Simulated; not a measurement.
# CaF2 (Fluorite) (Fm-3m): notebook

One crystal, CaF2 (Fluorite), is run at these levels: PBE+D4, PBEsol+D3(BJ), PBEsol+D4; tasks: relaxation of cell and atoms.

Program: an electronic-structure code. These are calculated values, not measurements. Logs are shortened: lines on timing, memory, paths and dates and some standing lists are left out, and cuts for length are marked.

**1. Starting point**

Symmetry: Fm-3m, No. 225, cubic system. Conventional cell: a = 5.462 Å, b = 5.462 Å, c = 5.462 Å, α = 90.00°, β = 90.00°, γ = 90.00°. Ca (site symmetry m-3m) has 8 F at 2.37 Å as nearest neighbours. Around F (site symmetry -43m) lie 4 Ca at 2.37 Å.

**2. Relaxation of cell and atoms, PBE+D4**

input.yaml reads:

```yaml
crystal:
  lattice:
    - [0.0, 2.731, 2.731]
    - [2.731, 0.0, 2.731]
    - [2.731, 2.731, 0.0]
  atoms:
    - { symbol: Ca, position: [0.0, 0.0, 0.0] }
    - { symbol: F, position: [0.75, 0.75, 0.75] }
    - { symbol: F, position: [0.25, 0.25, 0.25] }
hamiltonian:
  xc: pbe
  pseudopotentials: { kind: paw }
  dispersion: d4
kpoints:
  mp_grid: { grid: [8, 8, 8] }
scf:
  occupations: { method: fermi_dirac, width: 0.05 }
output:
  forces: true
  stress: true
  eigenvalues: true
  write_density: true
  write_potential: true
  elf: true
  volumetric_format: npy
relax:
  f_tol: 0.01
  max_steps: 40
  cell: { stress_tol: 0.05 }
```

Potentials or basis: built-in PAW.

Command:

```
> dft run input.yaml --threads 2 --pin off --max-ram 5632MiB --backend cpu --events-out ev --progress --plain --runs-dir out
```

The program printed:

```text
Warning: RAYON_NUM_THREADS=2 ignored (pool sized by the plan → 2); use --threads N
Engine: dft, x86_64-unknown-linux-gnu
Pseudopotentials: kind: paw
Pseudopotential: Ca, paw, valence charge 10, recommended cutoff 420 eV (normal), Ca.paw
Pseudopotential: F, paw, valence charge 7, recommended cutoff 420 eV (normal), F.paw
Functional definition: PBE
  parameter kappa = 0.804
  parameter beta = 0.06672455060314922
  exchange = pbe_x(kappa = kappa, mu = beta*pi^2/3)
  correlation = pbe_c(beta = beta)
Crystal: 3 atoms, lattice volume = 40.738 Å³
Basis set: ecut = 420 eV, 821 PW (Γ), exchange–correlation on 54×54×54 points (8 copies of the dense FFT grid, shifted against one another)
Bands: 16, of which v1, the nominal top of the filled ones, is band 12 counted from 1 (11 counted from 0)
Symmetry: 48 space group operations
Space group: Fm-3m (ITA 225), of the structure as read, at distance tolerance 3.4e-5 Å
k-points: 29 of 512
Non-local potential: Ca, projectors of the file, l = 0: 3, l = 1: 2, l = 2: 2
Non-local potential: F, projectors of the file, l = 0: 2, l = 1: 2, l = 2: 1
PAW form: soft (Blöchl's): semilocal exchange-correlation on the pseudo side does not see the compensation charge
PAW one-centre angular grid: Ca, 110 points (default); XC on 64 Gauss nodes
PAW one-centre angular grid: F, 110 points (default); XC on 64 Gauss nodes
Initial density: superposition of atomic densities (neutral atoms: chi_scale 0, normalization atom), corrected by the library's trained network
Initial wavefunctions: pseudopotential atomic-orbital guess
Functional: x = pbe(κ = 0.804, μ = 0.2195149727645171), c = pbe(β = 0.06672455060314922)
SCF iter   1: F=—  HF=-3440.110242 eV  |F-HF|=—  |Δ(HF+E_count)|=         —  Δρ=9.70e-4  dr2=2.53e-4  ethr=1.77e-3  ⟨swp⟩=7.0  Hψ=2859  notcnv=0
preconditioner: auto → none  [insulator: Δε(μ)=7.307 eV  Ē_g=18.425 eV  σ=0.050 eV  W_gap=1.00  n_scr=14 (ndim 8)  ℏωp=27.3 eV  f_vac=0.118  D(μ)=0.00/eV (n_scr^D=0)  ε∞_Penn≈3.2]
SCF iter   2: F=—  HF=-3440.110608 eV  |F-HF|=—  |Δ(HF+E_count)|=   3.65e-4  Δρ=1.26e-3  dr2=4.66e-4  ethr=1.05e-6  ⟨swp⟩=2.3  Hψ=1057  notcnv=0
SCF iter   3: F=—  HF=-3440.110517 eV  |F-HF|=—  |Δ(HF+E_count)|=   9.01e-5  Δρ=4.24e-4  dr2=5.96e-5  ethr=1.05e-6  ⟨swp⟩=2.0  Hψ=638  notcnv=0
SCF iter   4: F=—  HF=-3440.110289 eV  |F-HF|=—  |Δ(HF+E_count)|=   2.29e-4  Δρ=7.65e-5  dr2=1.52e-6  ethr=2.49e-7  ⟨swp⟩=2.1  Hψ=729  notcnv=0
SCF iter   5: F=—  HF=-3440.110292 eV  |F-HF|=—  |Δ(HF+E_count)|=   3.77e-6  Δρ=2.15e-5  dr2=1.20e-7  ethr=6.35e-9  ⟨swp⟩=2.7  Hψ=803  notcnv=0
SCF iter   6: F=-3440.110292 eV  HF=-3440.110292 eV  |F-HF|=6.18e-9  |Δ(HF+E_count)|=   1.89e-8  Δρ=5.58e-6  dr2=9.86e-9  ethr=4.17e-10  ⟨swp⟩=7.9  Hψ=2921  notcnv=0
SCF 1 converged in 6 iterations: F = -3440.110292 eV  dr2 = 9.86e-9
relax step   1: F+E_penalty+E_count = -3440.11029246 eV  Δ(F+E_penalty+E_count) = +0.000e0 eV  max|allowed force component| = 5.011e-18 eV/Å  Δτ_max = 0.0000 Å  P = +0.935 GPa  Ω = 40.738 Å³  (6 SCF iters, dr2 threshold 1.00e-7 eV, accepted)
Crystal: 3 atoms, lattice volume = 41.115 Å³
Initial density: handed on by an earlier stage of this run
Initial wavefunctions: those handed on with the density
iter 1 solved again at ethr=1.27e-6 eV; its pass at ethr=3.10e-3 eV (dr2=3.05e-4 eV) is discarded
SCF iter   1: F=—  HF=-3440.110560 eV  |F-HF|=—  |Δ(HF+E_count)|=         —  Δρ=6.63e-4  dr2=3.08e-4  ethr=1.27e-6  ⟨swp⟩=2.0  Hψ=2798  notcnv=0
preconditioner: auto → none  [insulator: Δε(μ)=7.264 eV  Ē_g=18.393 eV  σ=0.050 eV  W_gap=1.00  n_scr=14 (ndim 8)  ℏωp=27.2 eV  f_vac=0.126  D(μ)=0.00/eV (n_scr^D=0)  ε∞_Penn≈3.2]
[... 22 lines left out ...]
SCF iter   5: F=—  HF=-3440.111636 eV  |F-HF|=—  |Δ(HF+E_count)|=  4.37e-10  Δρ=1.10e-6  dr2=1.56e-10  ethr=1.33e-11  ⟨swp⟩=2.4  Hψ=759  notcnv=0
SCF iter   6: F=-3440.111636 eV  HF=-3440.111636 eV  |F-HF|=2.73e-12  |Δ(HF+E_count)|=  1.30e-10  Δρ=1.15e-7  dr2=2.12e-12  ethr=1.00e-12  ⟨swp⟩=5.5  Hψ=1965  notcnv=0
SCF 4 converged in 6 iterations: F = -3440.111636 eV  dr2 = 2.12e-12
relax step   4: F+E_penalty+E_count = -3440.11163630 eV  Δ(F+E_penalty+E_count) = -1.611e-3 eV  max|allowed force component| = 3.354e-17 eV/Å  Δτ_max = 0.0000 Å  P = +0.085 GPa  Ω = 41.160 Å³  stress off target by 8.52e-2 GPa  SCF on the basis re-selected at this cell (its energy is not comparable with the rows above)  (6 SCF iters)
basis re-selected at this cell: Δ(F+E_penalty+E_count) = -1.611e-3 eV, ΔP = +0.084 GPa vs the last step (what re-selecting the basis moved, of the pressure what is left beyond the Pulay correction that the steps carried, after the strain that the cell walked since its last selection, with what the two solves' SCF thresholds leave and, on support functions, any second-order correction that the steps lacked; it is no measure of the basis error at this ecutwfc). This SCF's stress stands 8.52e-2 GPa from its target on what of the cell is left free (relax.cell.stress_tol is 5.00e-2 GPa) and its largest allowed force component is 3.35e-17 eV/Å (relax.f_tol is 1.00e-2 eV/Å): not within both, so this SCF does not close the relaxation
Crystal: 3 atoms, lattice volume = 41.199 Å³
iter 1 solved again at ethr=1.29e-8 eV; its pass at ethr=3.10e-3 eV (dr2=3.09e-6 eV) is discarded
SCF iter   1: F=—  HF=-3440.111797 eV  |F-HF|=—  |Δ(HF+E_count)|=         —  Δρ=6.62e-5  dr2=3.08e-6  ethr=1.29e-8  ⟨swp⟩=2.0  Hψ=2746  notcnv=0
preconditioner: auto → none  [insulator: Δε(μ)=7.236 eV  Ē_g=18.368 eV  σ=0.050 eV  W_gap=1.00  n_scr=14 (ndim 8)  ℏωp=27.1 eV  f_vac=0.123  D(μ)=0.00/eV (n_scr^D=0)  ε∞_Penn≈3.2]
SCF iter   2: F=—  HF=-3440.111508 eV  |F-HF|=—  |Δ(HF+E_count)|=   2.89e-4  Δρ=4.65e-5  dr2=5.38e-7  ethr=1.29e-8  ⟨swp⟩=2.0  Hψ=812  notcnv=0
SCF iter   3: F=—  HF=-3440.111508 eV  |F-HF|=—  |Δ(HF+E_count)|=   4.56e-8  Δρ=1.77e-5  dr2=1.08e-7  ethr=2.24e-9  ⟨swp⟩=2.0  Hψ=783  notcnv=0
SCF iter   4: F=-3440.111508 eV  HF=-3440.111508 eV  |F-HF|=2.20e-9  |Δ(HF+E_count)|=   1.01e-9  Δρ=4.64e-6  dr2=5.86e-9  ethr=7.57e-11  ⟨swp⟩=5.9  Hψ=2670  notcnv=0
SCF 5 converged in 4 iterations: F = -3440.111508 eV  dr2 = 5.86e-9
relax step   5: F+E_penalty+E_count = -3440.11150795 eV  Δ(F+E_penalty+E_count) = +1.283e-4 eV  max|allowed force component| = 2.352e-17 eV/Å  Δτ_max = 0.0000 Å  P = +0.005 GPa  Ω = 41.199 Å³  energy of the carried Pulay correction = -1.394e-4 eV  (4 SCF iters, dr2 threshold 1.82e-8 eV, accepted)
iter 1 solved again at ethr=8.53e-7 eV; its pass at ethr=3.10e-3 eV (dr2=2.05e-4 eV) is discarded
SCF iter   1: F=—  HF=-3440.111899 eV  |F-HF|=—  |Δ(HF+E_count)|=         —  Δρ=1.62e-5  dr2=4.10e-8  ethr=8.53e-7  ⟨swp⟩=2.1  Hψ=3895  notcnv=0
eigensolver tolerance schedule: the retry pair's looser diagonalisation over-reported the residual by 4992.66 of it (diagonalisation noise at an unbounded share of the residual, at the tolerance the schedule requests for it); recorded, not acted on — ethr = c·dr2/N_el stays at c = 1.0e-1
preconditioner: auto → none  [insulator: Δε(μ)=7.234 eV  Ē_g=18.366 eV  σ=0.050 eV  W_gap=1.00  n_scr=14 (ndim 8)  ℏωp=27.1 eV  f_vac=0.123  D(μ)=0.00/eV (n_scr^D=0)  ε∞_Penn≈3.2]
SCF iter   2: F=—  HF=-3440.111611 eV  |F-HF|=—  |Δ(HF+E_count)|=   2.87e-4  Δρ=1.03e-5  dr2=1.96e-8  ethr=1.71e-10  ⟨swp⟩=3.6  Hψ=1089  notcnv=0
SCF iter   3: F=—  HF=-3440.111611 eV  |F-HF|=—  |Δ(HF+E_count)|=   1.17e-9  Δρ=4.63e-6  dr2=2.97e-9  ethr=8.15e-11  ⟨swp⟩=2.3  Hψ=720  notcnv=0
SCF iter   4: F=—  HF=-3440.111611 eV  |F-HF|=—  |Δ(HF+E_count)|=   4.46e-9  Δρ=2.54e-6  dr2=7.57e-10  ethr=1.24e-11  ⟨swp⟩=2.8  Hψ=813  notcnv=0
SCF iter   5: F=-3440.111611 eV  HF=-3440.111611 eV  |F-HF|=1.27e-11  |Δ(HF+E_count)|=   1.84e-9  Δρ=3.63e-7  dr2=2.78e-11  ethr=1.00e-12  ⟨swp⟩=4.0  Hψ=2373  notcnv=0
SCF 6 converged in 5 iterations: F = -3440.111611 eV  dr2 = 2.78e-11
relax step   6: F+E_penalty+E_count = -3440.11161146 eV  Δ(F+E_penalty+E_count) = -1.035e-4 eV  max|allowed force component| = 2.005e-17 eV/Å  Δτ_max = 0.0000 Å  P = +0.008 GPa  Ω = 41.199 Å³  stress off target by 7.82e-3 GPa  SCF on the basis re-selected at this cell (its energy is not comparable with the rows above)  (5 SCF iters)
basis re-selected at this cell: Δ(F+E_penalty+E_count) = -1.035e-4 eV, ΔP = +0.003 GPa vs the last step (what re-selecting the basis moved, of the pressure what is left beyond the Pulay correction that the steps carried, after the strain that the cell walked since its last selection, with what the two solves' SCF thresholds leave and, on support functions, any second-order correction that the steps lacked; it is no measure of the basis error at this ecutwfc). This SCF's stress stands 7.82e-3 GPa from its target on what of the cell is left free (relax.cell.stress_tol is 5.00e-2 GPa) and its largest allowed force component is 2.00e-17 eV/Å (relax.f_tol is 1.00e-2 eV/Å): within both
SCF converged after 5 iterations
Free energy (F): -3440.111611 eV
Harris-Foulkes:  -3440.111611 eV  (|F-HF|=1.27e-11)
Internal energy: -3440.111611 eV  (E = F + TS)
E sigma→0 (E₀):  -3440.111611 eV
Fermi energy:    6.906513 eV
--- Per-component energies (eV) ---
  E_band       = -189.231705
  E_kinetic    = 693.612894
  E_local      = -1797.859913  (includes V_loc(G=0)·N_el)
  E_nonlocal   = 210.081803
  E_hartree    = 640.108959
  E_xc         = -298.957593
  E_vxc        = -378.483378  (∫ρ·V_xc dr)
  E_paw        = -1259.535523  (= ΣΔE_a)
  E_vpaw       = -196.805170  (= ΣTr[D̂ρ^β])
  E_aug_tail   = 0.004090  (compensation charges beyond the density's cutoff)
  E_ewald      = -1627.263072
  E_disp       = -0.303257  (pairwise vdW)
  E_smearing   = -0.000000  (= −TS)
  E_closure    = -0.000000  (closes the sum)
  Σ components = -3440.111611   (vs F -3440.111611, Δ=0.00e0)
--- Forces (eV/Å), atoms counted from 1 ---
  atom   1  Ca    -0.00000000     0.00000000    -0.00000000
  atom   2  F      0.00000000     0.00000000     0.00000000
  atom   3  F     -0.00000000    -0.00000000    -0.00000000
  max |Σ_I F_I| component: 9.25e-18 eV/Å
--- Stress (GPa, compression-positive) ---
        0.007816      -0.000000      -0.000000
       -0.000000       0.007816      -0.000000
       -0.000000      -0.000000       0.007816
  P = ⅓ Tr σ = 0.0078 GPa (0.078 kbar)
--- Band table (eV; the first three rows and the last of 29) ---
  k-point 0: bands = ["-32.8689", "-16.6810", "-15.9301", "-13.8071", "-13.8071", "-13.8071", "1.1497", "1.1497", "1.1497", "2.9660", "2.9660", "2.9660", "10.4521", "12.3446", "12.3446", "14.3543"]
  k-point 1: bands = ["-32.8644", "-16.7200", "-15.9682", "-13.8129", "-13.8129", "-13.7398", "1.2190", "1.2190", "1.2736", "2.7875", "2.8949", "2.8949", "10.8490", "12.3760", "12.3760", "14.2084"]
  k-point 2: bands = ["-32.8534", "-16.7858", "-16.0920", "-13.8269", "-13.8269", "-13.5710", "1.3996", "1.3996", "1.5654", "2.4148", "2.7157", "2.7157", "11.7499", "12.4508", "12.4508", "13.9762"]
  k-point 28: bands = ["-32.8276", "-16.6655", "-16.6655", "-13.9076", "-13.4789", "-13.4789", "0.9978", "1.1179", "2.1904", "2.1904", "2.9465", "3.1301", "11.6309", "12.9098", "13.0847", "13.0847"]
--- Relaxed structure (4 steps of the walk, 4 accepted, 2 SCFs on fresh bases) ---
  F+E_penalty+E_count = -3440.11161146 eV   max|allowed force component| = 2.005e-17 eV/Å   (the final SCF, on the basis selected at the relaxed cell)
  cell:  # Å, volume = 41.1995 Å³
    - [-2.308840452405814e-34, 2.741283298539582, 2.741283298539582]
    - [2.741283298539582, -2.412340196824006e-34, 2.741283298539582]
    - [2.741283298539582, 2.741283298539582, -3.0492617009359547e-34]
  atoms:
    - { symbol: Ca, position: [-2.896291056828908e-35, 1.1860637088731306e-36, 8.36366215353764e-36] }
    - { symbol: F, position: [0.75, 0.75, 0.75] }
    - { symbol: F, position: [0.25, 0.25, 0.25] }
```

Wall time 4.1 s (2 threads of Intel Xeon 6975P-C (Granite Rapids), shared host); peak memory 0.37 GiB.

What came out:

| Quantity | Value |
| --- | --- |
| Free energy | -3440.1116 eV |
| Relaxed volume | 13.73 Å³/atom |
| Relaxed cell | a = 3.877 Å, b = 3.877 Å, c = 3.877 Å, α = 60.00°, β = 60.00°, γ = 60.00° |
| Space group after relaxing (to 0.05 Å) | Fm-3m (No. 225) |
| Energy gained by relaxing | 0.4 meV/atom |
| Ionic steps | 6 |
| Pressure after relaxing | 0.0 GPa |
| Band gap on the k mesh | 7.23 eV, indirect (least direct gap 7.49 eV) |

The path:
```tsv
step	energy change (eV)	largest force (eV/Å)	volume (Å³)
1	0.0000	0.0000	40.74
2	0.0001	0.0000	41.12
3	0.0003	0.0000	41.16
4	-0.0013	0.0000	41.16
5	-0.0012	0.0000	41.20
6	-0.0013	0.0000	41.20
```

Final structure:
```
CELL_PARAMETERS angstrom
0.00000 2.74128 2.74128
2.74128 0.00000 2.74128
2.74128 2.74128 0.00000
ATOMIC_POSITIONS crystal
Ca 0.00000 0.00000 0.00000
F 0.75000 0.75000 0.75000
F 0.25000 0.25000 0.25000
```

Levels at points of the mesh, in eV from the valence-band top:
```tsv
k point	band 10	band 11	band 12	band 13	band 14	band 15
(0.00, 0.00, 0.00)	-0.25	-0.25	-0.25	7.23	9.13	9.13
(0.00, 0.00, -0.50)	-1.22	-0.83	-0.83	9.33	9.33	9.68
(0.00, -0.50, -0.50)	-0.35	-0.35	0.00	8.09	9.46	10.02
```

Caveat: the plane-wave basis is chosen anew once the cell has moved, so the energies of steps on either side of that aren't comparable; the pressure holds a Pulay correction of +0.6 GPa for the finite cutoff.

**3. Relaxation of cell and atoms, PBEsol+D3(BJ)**

input.yaml: that of step 2 with these lines changed.

```diff
@@ -10,5 +10,5 @@
 hamiltonian:
-  xc: pbe
+  xc: pbesol
   pseudopotentials: { kind: paw }
-  dispersion: d4
+  dispersion: d3bj
 kpoints:
@@ -21,6 +21,2 @@
   eigenvalues: true
-  write_density: true
-  write_potential: true
-  elf: true
-  volumetric_format: npy
 relax:
```

Potentials or basis: built-in PAW.

Command:

```
> dft run input.yaml --threads 2 --pin off --max-ram 5632MiB --backend cpu --events-out ev --progress --plain --runs-dir out
```

Run time: 3.5 s. Hardware: 2 threads of Intel Xeon 6975P-C (Granite Rapids), shared host; peak memory 0.36 GiB.

It converged, with:

```
Free energy                            : -3401.3293 eV
Relaxed volume                         : 13.00 Å³/atom
Relaxed cell                           : a = 3.806 Å, b = 3.806 Å, c = 3.806 Å, α = 60.00°, β = 60.00°, γ = 60.00°
Space group after relaxing (to 0.05 Å) : Fm-3m (No. 225)
Energy gained by relaxing              : 6.8 meV/atom
Ionic steps                            : 6
Pressure after relaxing                : 0.0 GPa
Band gap on the k mesh                 : 7.37 eV, indirect (least direct gap 7.63 eV)
```

Step by step:
| step | energy change (eV) | largest force (eV/Å) | volume (Å³) |
| --- | --- | --- | --- |
| 1 | 0.0000 | 0.0000 | 40.74 |
| 2 | -0.0243 | 0.0000 | 39.30 |
| 3 | -0.0254 | 0.0000 | 39.10 |
| 4 | -0.0202 | 0.0000 | 39.10 |
| 5 | -0.0207 | 0.0000 | 39.00 |
| 6 | -0.0204 | 0.0000 | 39.00 |

Final structure:
```
Ca F
1.0
     0.00000    2.69157    2.69157
     2.69157    0.00000    2.69157
     2.69157    2.69157    0.00000
Ca F
1 2
Direct
  0.00000 0.00000 0.00000
  0.75000 0.75000 0.75000
  0.25000 0.25000 0.25000
```

Levels at points of the mesh, in eV from the valence-band top:
| k point | band 10 | band 11 | band 12 | band 13 | band 14 | band 15 |
| --- | --- | --- | --- | --- | --- | --- |
| (0.00, 0.00, 0.00) | -0.26 | -0.26 | -0.26 | 7.37 | 9.29 | 9.29 |
| (0.00, 0.00, -0.50) | -1.31 | -0.87 | -0.87 | 9.54 | 9.54 | 10.00 |
| (0.00, -0.50, -0.50) | -0.39 | -0.39 | 0.00 | 8.15 | 9.73 | 10.31 |

Caveat: the plane-wave basis is chosen anew once the cell has moved, so the energies of steps on either side of that aren't comparable; the pressure holds a Pulay correction of +0.7 GPa for the finite cutoff; the PAW data sets come from PBE, with cores solved anew for the run's functional, which leaves a small shift of forces and pressure. A k mesh can miss the band edges.

[end of part 1 of 2]
